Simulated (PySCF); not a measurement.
# SiOs (Pm-3m) in PySCF: density of states with PBEsol

Aim: the density of states of SiOs with PBEsol.

All numbers are computed with PySCF 2.14.0; they aren't measurements. Logs are shortened: lines on timing, memory, paths and dates and some standing lists are left out, and cuts for length are marked.

### Step 1. The crystal as given

The structure is cubic, space group Pm-3m (No. 221). The conventional cell has a = 2.938 Å, b = 2.938 Å, c = 2.938 Å, α = 90.00°, β = 90.00°, γ = 90.00°. Os (site symmetry m-3m) is surrounded by 8 Si at 2.54 Å. Si (site symmetry m-3m) has 8 Os at 2.54 Å as nearest neighbours.

The cell comes from a database or a generator and needn't be the stable form of this composition.

### Step 2. Density of states, PBEsol

File run.py:

```python
import json
import numpy as np
from pyscf.pbc import gto, scf, dft, df

cell = gto.Cell()
cell.basis = {'Os': 'DZVP-MOLOPT-SR-GTH-q16', 'Si': 'DZVP-MOLOPT-SR-GTH-q4'}
cell.pseudo = {'Os': 'GTH-PBE-q16', 'Si': 'GTH-PBE-q4'}
cell.fromfile('SiOs.cif')
cell.ke_cutoff = 97  # hartree
cell.exp_to_discard = 0.02
cell.precision = 1e-08
cell.space_group_symmetry = True
cell.symmorphic = False
cell.max_memory = 5880  # MB
cell.verbose = 4
cell.build()

res = {}
kpts = cell.make_kpts([9, 9, 9], space_group_symmetry=True, time_reversal_symmetry=True)
cell.space_group_symmetry = False  # the mesh holds the operations; no search on the supercells of the integral code
mf = dft.KRKS(cell, kpts, xc='pbesol')
mf = mf.multigrid_numint()
mf = mf.smearing(sigma=0.00183747, method='fermi')  # hartree
mf.conv_tol = 1e-07
mf.max_cycle = 60

mf.kernel()
res.update(converged=bool(mf.converged), e_tot=mf.e_tot, nelec=cell.nelectron, nao=cell.nao, mesh=list(map(int, cell.mesh)), a=cell.lattice_vectors().tolist(), coords=cell.atom_coords().tolist(),
           mo_energy=[np.real(x).tolist() for x in mf.mo_energy], mo_occ=[np.real(x).tolist() for x in mf.mo_occ])
res.update(e_free=mf.e_free, e_zero=mf.e_zero)
res.update(kpts=kpts.kpts_scaled_ibz.tolist(), weights=kpts.weights_ibz.tolist())
res['parts'] = {k: float(np.real(v)) for k, v in mf.scf_summary.items() if np.isscalar(v)}
json.dump(res, open('results.json', 'w'))
if not mf.converged:
    raise SystemExit('SCF not converged')

print('levels (eV)')
for i, kp in enumerate(res['kpts'][:40]):
    print('k %7.4f %7.4f %7.4f  ' % tuple(kp), ' '.join('%.3f' % (x * 27.211386) for x in res['mo_energy'][i][:15]))

mf = mf.to_khf()  # unfold to the whole mesh
kpts = mf.kpts
# Mulliken populations
dm, s = np.asarray(mf.make_rdm1()), np.asarray(mf.get_ovlp())
sites = cell.aoslice_by_atom()[:, 2:]
tot = np.einsum('kij,kji->i', dm, s).real / len(kpts)
res['mulliken'] = [cell.atom_charge(i) - tot[a0:a1].sum() for i, (a0, a1) in enumerate(sites)]
print('Mulliken charges', np.round(res['mulliken'], 5))

# density of states, Gaussians of 0.15 eV
e = np.asarray(mf.mo_energy).real.reshape(1, -1) * 27.211386
ef = mf.get_fermi()
ef = np.max(ef) * 27.211386
x = np.arange(-15, 10.01, 0.1) + round(ef, 1)
dos = np.exp(-((x[:, None, None] - e) / 0.15) ** 2 / 2).sum(-1).T / (0.15 * np.sqrt(2 * np.pi) * len(kpts)) * 2
res.update(dos_e=x.tolist(), dos=dos.tolist())
for a, b in zip(x[::5], dos.T[::5]):
    print('%8.2f' % a, ' '.join('%9.4f' % y for y in b))

# density on a uniform mesh
grids = dft.gen_grid.UniformGrids(cell)
grids.mesh = [17, 17, 17]
grids.build()
ni = dft.numint.KNumInt()
rho = [ni.get_rho(cell, x, grids, kpts) for x in [dm]]
np.save('rho.npy', np.reshape(rho, (-1, *grids.mesh)))
res['done'] = True
json.dump(res, open('results.json', 'w'))
```

File SiOs.cif:

```cif
data_SiOs
_cell_length_a 2.93778900
_cell_length_b 2.93778900
_cell_length_c 2.93778900
_cell_angle_alpha 90.00000000
_cell_angle_beta 90.00000000
_cell_angle_gamma 90.00000000
_space_group_name_H-M_alt 'P1'
_space_group_name_Hall 'P 1'
_space_group_IT_number 1
loop_
_space_group_symop_operation_xyz
'x,y,z'
loop_
_atom_site_label
_atom_site_type_symbol
_atom_site_symmetry_multiplicity
_atom_site_Wyckoff_symbol
_atom_site_fract_x
_atom_site_fract_y
_atom_site_fract_z
_atom_site_occupancy
Os1 Os 1 a 0.0000000000 0.0000000000 0.0000000000 1
Si1 Si 1 a 0.5000000000 0.5000000000 0.5000000000 1
```

Potentials or basis: DZVP-MOLOPT-SR/GTH-PBE (potentials made for PBE).

Command:

```
OMP_NUM_THREADS=4 python -u run.py > log
```

The log of the run:

```text
Discarded 0 diffused primitive functions, 0 contracted functions
time reversal: False
k-points in IBZ                         weights
  0:  0.000000,  0.000000,  0.000000    0/729
  1:  0.555556,  0.000000, -0.000000    5/729
  2:  0.555556,  0.555556, -0.000000    11/729
  3:  0.555556,  0.555556,  0.555556    7/729
  4:  0.666667,  0.000000,  0.000000    5/729
  5:  0.666667,  0.555556,  0.000000    23/729
[... 27 lines left out ...]
 33:  0.888889,  0.888889,  0.777778    23/729
 34:  0.888889,  0.888889,  0.888889    7/729

******** <class 'pyscf.pbc.scf.smearing.SmearingKsymAdaptedKRKS'> ********
method = SmearingKsymAdaptedKRKS
initial guess = minao
damping factor = 0
level_shift factor = 0
DIIS = <class 'pyscf.scf.diis.CDIIS'>
diis_start_cycle = 1
diis_space = 8
diis_damp = 0
SCF conv_tol = 1e-07
SCF conv_tol_grad = None
SCF max_cycles = 60
direct_scf = True
direct_scf_tol = 1e-13

******** PBC SCF flags ********
N kpts (BZ) = 729
N kpts (IBZ) = 35
Exchange divergence treatment (exxdiv) = ewald
    madelung (= occupied orbital energy shift) = 0.05678621147256327
    Total energy shift due to Ewald probe charge = -1/2 * Nelec*madelung = -0.567862114726
DF object = <pyscf.pbc.df.fft.FFTDF object>
XC functionals = pbesol
small_rho_cutoff = 0
Uniform grid, mesh = [27 27 27]
Set gradient conv threshold to 0.000316228
nelec by numeric integration = 19.999999999999897
init E= -95.3530165716601
    sigma = 0.00183747  Optimized mu = 0.874640873705  entropy = 0.131008161334
nelec by numeric integration = 20.000000000079677
    Total E(T) = -94.3786933610587  Free energy = -94.3789340846249  E0 = -94.3788137228418
cycle= 1 E= -94.3786933610587  delta_E= 0.974  |g|= 10.9  |ddm|= 28.7
    sigma = 0.00183747  Optimized mu = 0.583769732763  entropy = 0.0964459753605
nelec by numeric integration = 19.99999999997694
    Total E(T) = -91.2294940399545  Free energy = -91.2296712565408  E0 = -91.2295826482476
cycle= 2 E= -91.2294940399545  delta_E= 3.15  |g|= 18.5  |ddm|= 49.9
    sigma = 0.00183747  Optimized mu = 0.772912649283  entropy = 0.0525363158426
nelec by numeric integration = 19.999999999888484
    Total E(T) = -95.6063635597036  Free energy = -95.6064600936078  E0 = -95.6064118266557
cycle= 3 E= -95.6063635597036  delta_E= -4.38  |g|= 2.55  |ddm|= 37.4
    sigma = 0.00183747  Optimized mu = 0.779003965079  entropy = 0.102315083914
nelec by numeric integration = 19.99999999999164
    Total E(T) = -95.6813629796436  Free energy = -95.6815509805408  E0 = -95.6814569800922
cycle= 4 E= -95.6813629796436  delta_E= -0.075  |g|= 0.421  |ddm|= 6.66
    sigma = 0.00183747  Optimized mu = 0.776584690433  entropy = 0.0849941130829
nelec by numeric integration = 19.99999999993187
    Total E(T) = -95.6836122237615  Free energy = -95.6837683978945  E0 = -95.683690310828
cycle= 5 E= -95.6836122237615  delta_E= -0.00225  |g|= 0.102  |ddm|= 2.03
    sigma = 0.00183747  Optimized mu = 0.777310609683  entropy = 0.0890165545473
nelec by numeric integration = 19.999999999932815
    Total E(T) = -95.6837210225705  Free energy = -95.683884587819  E0 = -95.6838028051948
cycle= 6 E= -95.6837210225705  delta_E= -0.000109  |g|= 0.0212  |ddm|= 0.141
    sigma = 0.00183747  Optimized mu = 0.777521230053  entropy = 0.0902206088889
nelec by numeric integration = 19.99999999993316
    Total E(T) = -95.683724159903  Free energy = -95.6838899375652  E0 = -95.6838070487341
cycle= 7 E= -95.683724159903  delta_E= -3.14e-06  |g|= 0.000376  |ddm|= 0.04
    sigma = 0.00183747  Optimized mu = 0.777517862004  entropy = 0.0902041159027
nelec by numeric integration = 19.999999999933156
    Total E(T) = -95.6837241920011  Free energy = -95.6838899393579  E0 = -95.6838070656795
cycle= 8 E= -95.6837241920011  delta_E= -3.21e-08  |g|= 2.59e-06  |ddm|= 0.000725
    sigma = 0.00183747  Optimized mu = 0.777517917849  entropy = 0.090204599467
nelec by numeric integration = 19.999999999933163
    Total E(T) = -95.6837241911122  Free energy = -95.6838899393576  E0 = -95.6838070652349
Extra cycle  E= -95.6837241911122  delta_E= 8.89e-10  |g|= 5.45e-06  |ddm|= 1.52e-05
converged SCF energy = -95.6837241911122
levels (eV)
k  0.0000  0.0000  0.0000   -65.033 -25.328 -25.328 -25.328 6.786 15.304 15.304 20.446 20.446 20.446 23.145 23.145 23.145 31.370 31.566
k  0.5556  0.0000 -0.0000   -65.022 -25.593 -25.304 -25.304 10.446 12.170 16.400 17.517 17.517 20.913 22.545 26.356 29.192 29.192 31.095
k  0.5556  0.5556 -0.0000   -65.011 -25.560 -25.560 -25.281 10.987 14.833 16.245 16.753 18.441 18.510 22.463 24.666 25.286 26.649 32.919
k  0.5556  0.5556  0.5556   -65.000 -25.531 -25.530 -25.530 12.994 13.461 13.461 17.968 21.527 21.527 21.938 24.161 24.161 28.916 28.916
k  0.6667  0.0000  0.0000   -65.024 -25.534 -25.310 -25.310 8.949 13.850 16.109 17.947 17.947 20.801 21.697 27.290 27.290 27.363 31.532
k  0.6667  0.5556  0.0000   -65.013 -25.568 -25.503 -25.286 10.970 13.791 16.324 17.196 18.210 18.912 22.454 24.799 26.151 27.387 31.238
[... 27 lines left out ...]
k  0.8889  0.8889  0.7778   -65.026 -25.435 -25.348 -25.346 8.245 15.269 15.787 18.076 18.418 19.653 22.591 24.970 25.272 30.337 32.552
k  0.8889  0.8889  0.8889   -65.029 -25.357 -25.353 -25.353 7.532 15.520 15.520 18.733 19.499 19.499 23.770 23.770 23.944 31.709 31.709
Mulliken charges [-0.41934  0.41934]
    6.20    0.0000
    6.70    0.0098
    7.20    0.1037
    7.70    0.0906
    8.20    0.2505
    8.70    0.1742
[... 43 lines left out ...]
   30.70    0.5578
   31.20    1.1758
```

Wall time 76 s (4 threads of Intel Xeon Platinum 8175M at 2.50GHz (Skylake/Cascade Lake), shared host); peak memory 2.1 GiB.

What came out:

```
Free energy            : -2603.6913 eV
Band gap on the k mesh : none (metal or under the smearing width)
Mulliken charges       : Os -0.42; Si +0.42 e
```

States per cell in windows of 1 eV (zero at the Fermi level; states under -8 eV left out):
| from (eV) | total |
| --- | --- |
| -8.0 | 0.82 |
| -7.0 | 1.06 |
| -6.0 | 1.37 |
| -5.0 | 0.85 |
| -4.0 | 1.86 |
| -3.0 | 1.98 |
| -2.0 | 1.19 |
| -1.0 | 0.58 |
| 0.0 | 0.45 |
| 1.0 | 1.50 |
| 2.0 | 0.86 |
| 3.0 | 0.88 |
| 4.0 | 0.84 |
| 5.0 | 0.86 |
| 6.0 | 1.13 |
| 7.0 | 1.05 |

Caveat: Mulliken charges move with the basis; the basis of atomic orbitals isn't converged, which shifts pressures, moduli and gaps.
